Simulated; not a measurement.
Set up this calculation, as the native input.

* Task: elastic constants
* Functional: BPBE
* Potentials or basis: built-in PAW
* Cutoff: 400 eV
* Density cutoff: 1600 eV
* k mesh: 6 × 6 × 6
* Occupations: cold, width 0.01 eV
* Spin: collinear spin, program default start
* Atoms under strain: clamped

Crystal: ScS.

```
Sc S
1.0
     0.00000    2.58300    2.58300
     2.58300    0.00000    2.58300
     2.58300    2.58300    0.00000
Sc S
1 1
Direct
  0.50000 0.50000 0.50000
  0.00000 0.00000 0.00000
```

One way to write it, as run:

input.yaml

```yaml
crystal:
  lattice:
    - [0.0, 2.583, 2.583]
    - [2.583, 0.0, 2.583]
    - [2.583, 2.583, 0.0]
  atoms:
    - { symbol: Sc, position: [0.5, 0.5, 0.5] }
    - { symbol: S, position: [0.0, 0.0, 0.0] }
hamiltonian:
  xc: { exchange: b88, correlation: pbe }
  pseudopotentials: { kind: paw }
magnetization:
  spin_polarized: true
kpoints:
  mp_grid: { grid: [6, 6, 6] }
scf:
  occupations: { method: cold, width: 0.01 }
output:
  forces: true
  stress: true
elastic:
  mode: clamped_ion
  stencil: two_point
basis:
  ecutwfc: "29.4 Ry"
```

Potentials or basis: built-in PAW.

Command:

```sh
$ dft run input.yaml --threads 1 --pin off --max-ram 2560MiB --backend cpu --events-out ev --progress --plain --runs-dir out
```

Results of the run:

```
Pressure                                    : 3.2 GPa
Band gap on the k mesh                      : none (metal or under the smearing width)
Net moment                                  : 0.00 μB per cell
Absolute moment                             : 0.00 μB per cell
Clamped-ion elastic constants C11, C12, C44 : 246, 47, 14 GPa
Voigt bulk modulus                          : 113 GPa
```

Caveat: the cell is more than 3 GPa from zero pressure, which shifts response properties; elastic constants of metals need much finer meshes, so these are rough; the PAW data sets come from PBE, with cores solved anew for the run's functional, which leaves a small shift of forces and pressure; the cutoff lies under the one recommended for these potentials.

It took 8.6 s on 1 thread of Arm Neoverse V1 (shared host), peak memory 0.32 GiB.
